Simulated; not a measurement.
The system is Mn3SnN.

```
Sn Mn N
1.0
     4.06000    0.00000    0.00000
     0.00000    4.06000    0.00000
     0.00000    0.00000    4.06000
Sn Mn N
1 3 1
Direct
  0.00000 0.00000 0.00000
  0.50000 0.50000 0.00000
  0.50000 0.00000 0.50000
  0.00000 0.50000 0.50000
  0.50000 0.50000 0.50000
```

Base run:

| Property | Result |
| --- | --- |
| Program | unnamed code |
| Functional | PBE |
| Potentials or basis | built-in PAW |
| Cutoff | 420 eV (not typed: the program's choice for these potentials) |
| k mesh | 5 × 5 × 5 |
| Occupations | fermi-dirac, width 0.05 eV |
| Spin | non-collinear spin, random start |
| Starting moments | [[0.0, 0.0, 0.0], [1.124, 0.626, 0.952], [-1.351, 0.145, 3.441], [0.922, 0.322, -2.225], [0.0, 0.0, -0.0]] μB |

Its results: band gap on the k mesh none (metal or under the smearing width); pressure -6.3 GPa.

The run is repeated on the same cell with these changes: k mesh from 5 × 5 × 5 to 7 × 7 × 7; spin from non-collinear spin, random start to no spin polarisation. What comes out?

Band gap on the k mesh none (metal or under the smearing width); pressure -25.5 GPa.

Several settings changed at once, so the effect can't be laid on one alone.

Caveats: the starting moments weren't kept (some runs).

Cost: of two timed runs behind this (PBE single point; inputs of 5 atoms), the shorter took 2.8 s of wall time and the longer 68 s, on 2 threads of Intel Xeon Platinum 8375C (Ice Lake). Launch command: `dft run input.yaml --threads 2 --pin off --max-ram 5632MiB --backend cpu --events-out ev --progress --plain --runs-dir out`. The hosts were shared, so the times are rough. The program was a development build.
